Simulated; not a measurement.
In vacancy in LuInNi4

Computed with a plane-wave PAW code (scalar-relativistic, PAW set soft_2): PBE, no spin polarisation, 420 eV cutoff, k-mesh 3×3×3.

The relaxed host crystal (no gap at this level of theory):

```cif
data_structure
_symmetry_space_group_name_H-M 'P 1'
_symmetry_Int_Tables_number 1
_cell_length_a 4.9529
_cell_length_b 4.9529
_cell_length_c 4.9529
_cell_angle_alpha 60.000
_cell_angle_beta 60.000
_cell_angle_gamma 60.000
_cell_volume 85.91
loop_
_atom_site_label
_atom_site_type_symbol
_atom_site_fract_x
_atom_site_fract_y
_atom_site_fract_z
_atom_site_occupancy
In1 In 0.25000 0.25000 0.25000 1
Lu1 Lu 0.50000 0.50000 0.50000 1
Ni1 Ni 0.87568 0.87568 0.37296 1
Ni2 Ni 0.87568 0.37296 0.87568 1
Ni3 Ni 0.87568 0.87568 0.87568 1
Ni4 Ni 0.37296 0.87568 0.87568 1
```

Supercell of 24 atoms, rows of the matrix [[-1,1,1],[-1,1,-1],[-1,-1,1]] times the cell vectors; In vacancy at (0.250, 0.250, 0.250) in fractions of the cell above. Atoms are relaxed at the host's cell. The cell loses 1 of its 4 In, so this is a heavily defective crystal.

Distances from the empty In site (Å), by shell of the perfect crystal:

```csv
shell,perfect crystal,"relaxed, charge 0"
12 Ni,2.90,2.97
4 Lu,3.03,2.75
```

```tsv
charge	gap of the cell on the mesh (eV)
0	0.00
```

Formation energy of the neutral defect: 1.66 eV, taking atoms from and to the elements' standard states (no corrections for gases), so it belongs to those chemical potentials alone.

Relaxed cell at charge 0:

```
LuInNi4 V_In charge 0
1.0
     7.0045    0.0000    0.0000
     0.0000   -7.0045    0.0000
     0.0000    0.0000   -7.0045
In Lu Ni
3 4 16
Direct
  0.7500 0.7500 0.2500
  0.7500 0.2500 0.7500
  0.2500 0.7500 0.7500
  0.4766 0.0234 0.0234
  0.0234 0.4766 0.0234
  0.0234 0.0234 0.4766
  0.4766 0.4766 0.4766
  0.6257 0.8743 0.6257
  0.1196 0.3804 0.6325
  0.1196 0.8675 0.1196
  0.6325 0.3804 0.1196
  0.6257 0.6257 0.8743
  0.1196 0.1196 0.8675
  0.1196 0.6325 0.3804
  0.6325 0.1196 0.3804
  0.8743 0.6257 0.6257
  0.3804 0.1196 0.6325
  0.3804 0.6325 0.1196
  0.8675 0.1196 0.1196
  0.8743 0.8743 0.8743
  0.3804 0.3804 0.8675
  0.3804 0.8675 0.3804
  0.8675 0.3804 0.3804
```

Caveats: a metal with Cr, Mn, Fe, Co or Ni was run without spin, and may be magnetic; small supercell, so energies and levels can be off by tenths of an eV; the atoms kept the symmetry of the start, so a distorted state could lie lower.

Wall time of the runs, where recorded: PBE single point (24 atoms), 5.3 s; PBE cell relaxation (6 atoms), 18 s; PBE relaxation (23 atoms), 26 s. They ran on 8 threads of Intel Xeon 6975P-C (Granite Rapids). Launch command: `dft run input.yaml --threads 8 --pin off --max-ram 14336MiB --backend cpu --events-out ev --progress --plain --runs-dir out`. The times give a sense of scale, and aren't a controlled comparison. The machines were shared, so the times are rough. The program was a development build.
